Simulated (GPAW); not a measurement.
## BaC2 in GPAW: the effect of functional

The system is BaC2.

```xyz
3
Lattice="-2.2035 2.2035 3.6345 2.2035 -2.2035 3.6345 2.2035 2.2035 -3.6345" Properties=species:S:1:pos:R:3 pbc="T T T"
Ba    0.0000    0.0000    0.0000
C     0.0000    0.0000    3.0020
C     0.0000    0.0000    4.2670
```

The cell comes from a database or a generator and needn't be the stable form of this composition.

Alike in all runs:

| Property | Result |
| --- | --- |
| Program | GPAW 26.7.0 |
| Task | band structure |
| Cutoff | 800 eV |
| Basis | pw |
| k mesh | 6 × 6 × 6 |
| Occupations | fermi-dirac, width 0.05 eV |
| Spin | no spin polarisation |

| functional | potentials or basis | gap on the mesh (eV) | pressure (GPa) | largest force (eV/Å) |
| --- | --- | --- | --- | --- |
| r2SCAN | GPAW PAW data sets (gpaw-data 1.2.1) | 1.94 | -1.1 | 0.69 |
| PBEsol | PAW data sets generated in the run's folder for this functional | ? | ? | ? |
| LDA | the program's PAW data sets (release 1.2.1) made for this functional | 1.47 | -4.0 | 0.56 |

Task: What does the run with functional PBEsol give?

Result: gap on the mesh 1.53 eV; pressure -2.1 GPa; largest force 0.02 eV/Å.

Caveats: spin-orbit coupling is left out, which moves the levels of the heavy elements; the PAW data sets were made with another functional, which shifts forces and pressure a little (some runs).

Wall-clock times with 3 atoms in the input: LDA band structure, 76 s; PBEsol band structure, 80 s; r2SCAN band structure, 3.7 min. They ran on one thread of Arm Neoverse V2. The times give a sense of scale, and aren't a controlled comparison. The hosts were shared, so the times are rough.
